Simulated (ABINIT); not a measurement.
NdH2:

```
Nd H
1.0
     0.00000    2.73500    2.73500
     2.73500    0.00000    2.73500
     2.73500    2.73500    0.00000
Nd H
1 2
Direct
  0.00000 0.00000 0.00000
  0.75000 0.75000 0.75000
  0.25000 0.25000 0.25000
```

```yaml
Program: ABINIT 10.8.3 (patched build)
Task: relaxation of cell and atoms
Functional: PBEsol
Potentials_or_basis: unnamed-code PAW PBE default generated set, frozen core
Cutoff: 419 eV
k_mesh: 6 × 6 × 6
Occupations: fermi-dirac, width 0.05 eV
Spin: collinear spin, ferromagnetic start
Starting_moments: "[3.0, 0.0, 0.0] μB"
Hubbard_terms: Nd f U = 7 eV, J = 0.5 eV
```

At the start: pressure -2.0 GPa; volume 13.64 Å³/atom.

Problem. How do energy, volume and symmetry change on relaxing?

Solution. Over 4 steps the energy falls by 2.5 meV/atom and the volume is 13.26 Å³/atom (-2.8 %); space group Fm-3m (No. 225, to 0.05 Å); moment 3.05 μB per cell.

The path:
```tsv
step	energy change (eV)	largest force (eV/Å)	pressure (GPa)	volume (Å³)
1	0.0000	0.0000	-2.03	40.92
2	-0.0029	0.0000	-1.60	40.66
3	-0.0074	0.0000	0.04	39.75
4	-0.0074	0.0000	0.00	39.78
```

Final structure:
```
CELL_PARAMETERS angstrom
0.00000 2.70935 2.70935
2.70935 0.00000 2.70935
2.70935 2.70935 0.00000
ATOMIC_POSITIONS crystal
Nd 0.00000 0.00000 0.00000
H 0.75000 0.75000 0.75000
H 0.25000 0.25000 0.25000
```

Caveat: the magnetic or orbital state may not be the lowest; the PAW data sets were made with another functional, which shifts forces and pressure a little.

Cost: the PBEsol+U cell relaxation behind this (3 atoms in its input) took 7.2 min on one thread of Arm Neoverse V2. Launch command: `abinit run.abi > log 2>&1`. The host was shared, so the time is rough.
